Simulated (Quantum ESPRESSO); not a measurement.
BW:

```xyz
4
Lattice="1.5809 -4.2411 0.0000 1.5809 4.2411 0.0000 0.0000 0.0000 3.0951" Properties=species:S:1:pos:R:3 pbc="T T T"
W     1.5809    3.0145    0.7738
W     1.5809   -3.0145    2.3213
B     1.5809    0.5176    0.7738
B     1.5809   -0.5176    2.3213
```

The cell comes from a database or a generator and needn't be the stable form of this composition.

Base run:

```yaml
Program: Quantum ESPRESSO 7.5
Functional: PBEsol
Potentials_or_basis: GBRV 1.5 PBEsol
Cutoff: 762 eV
Density_cutoff: 6095 eV
k_mesh: 9 × 9 × 9
Occupations: fermi-dirac, width 0.05 eV
Spin: no spin polarisation
Hubbard_terms: W d U = 2 eV
```

Its results: band gap on the k mesh none (metal or under the smearing width); pressure -8.4 GPa; largest force 0.138 eV/Å.

Problem. The run is repeated on the same cell with these changes: hubbard terms from W d U = 2 eV to W d U = 3 eV. What comes out?

Solution. Band gap on the k mesh none (metal or under the smearing width); pressure -10.9 GPa; largest force 0.188 eV/Å.

Caveats: U without spin polarisation on a metal has little footing; the U is typed as a test and isn't derived for this compound.

Run times: two timed runs behind this (PBEsol+U single point; inputs of 4 atoms) took 84 s of wall time each, on 2 MPI ranks of Arm Neoverse V2. Launch command: `OMP_NUM_THREADS=1 mpirun -n 2 pw.x -nk 2 -in pw.in > pw.out`. The hosts were shared with other jobs, which can slow a run.
